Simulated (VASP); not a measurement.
BiTeI:

```
Bi Te I
1.0
     4.39569    0.00000    0.00000
    -2.19784    3.80678    0.00000
     0.00000    0.00000    7.22272
Bi Te I
1 1 1
Cartesian
  0.0000 0.0000 6.6545
  2.1978 1.2689 4.9611
  0.0000 2.5379 1.5246
```

The cell is a database's computed one.

```yaml
Program: VASP 6.6.1
Task: relaxation of cell and atoms
Functional: PBEsol
Potentials_or_basis: VASP PAW PBE potentials, release 64 (Bi_d, Te, I)
Cutoff: 600 eV
k_mesh: 9 × 9 × 4
Occupations: gaussian, width 0.03 eV
Spin: no spin polarisation
```

At the start: pressure -1.2 GPa; volume 40.29 Å³/atom.

Task: How do energy, volume and symmetry change on relaxing?

Result: Over 17 steps the energy falls by 9.0 meV/atom and the volume is 37.28 Å³/atom (-7.5 %); space group P3m1 (No. 156, to 0.05 Å).

The path:
| step | energy change (eV) | largest force (eV/Å) | pressure (GPa) | volume (Å³) |
| --- | --- | --- | --- | --- |
| 1 | 0.0000 | 0.1380 | -1.18 | 120.86 |
| 2 | -0.0123 | 0.2940 | 0.51 | 115.75 |
| 3 | -0.0146 | 0.1887 | -0.02 | 117.16 |
| 4 | -0.0167 | 0.1227 | -0.01 | 116.77 |
| 5 | -0.0177 | 0.1131 | -0.02 | 116.23 |
| 6 | -0.0188 | 0.0968 | -0.08 | 115.95 |
| 7 | -0.0216 | 0.0613 | -0.12 | 115.11 |
| 8 | -0.0237 | 0.0767 | -0.23 | 113.45 |
| 9 | -0.0246 | 0.0460 | -0.12 | 112.92 |
| 10 | -0.0252 | 0.0276 | 0.00 | 112.40 |
| 11 | -0.0252 | 0.0558 | 0.26 | 111.38 |
| 12 | -0.0253 | 0.0324 | 0.12 | 111.90 |
| 13 | -0.0259 | 0.0262 | 0.10 | 111.91 |
| 14 | -0.0269 | 0.0133 | 0.01 | 111.92 |
| 15 | -0.0270 | 0.0115 | -0.02 | 111.92 |
| 16 | -0.0270 | 0.0114 | -0.02 | 111.92 |
| 17 | -0.0270 | 0.0056 | -0.01 | 111.85 |

Final structure:
```
CELL_PARAMETERS angstrom
4.33533 0.00000 0.00000
-2.16766 3.75450 0.00000
0.00000 0.00000 6.87155
ATOMIC_POSITIONS crystal
Bi 0.00000 0.00000 0.92159
Te 0.66667 0.33333 0.67304
I 0.33333 0.66667 0.22466
```

Caveat: the PAW data sets were made with another functional, which shifts forces and pressure a little; this functional lacks dispersion, which binds the layers, so the pressure and a relaxed spacing across them are unreliable.

Timing: the PBEsol cell relaxation behind this (3 atoms in its input) needed 8.7 min on one MPI rank of Intel Xeon Platinum 8488C (Sapphire Rapids). The command was `mpirun -np 1 vasp_std > vasp.out`. The host was shared with other jobs.
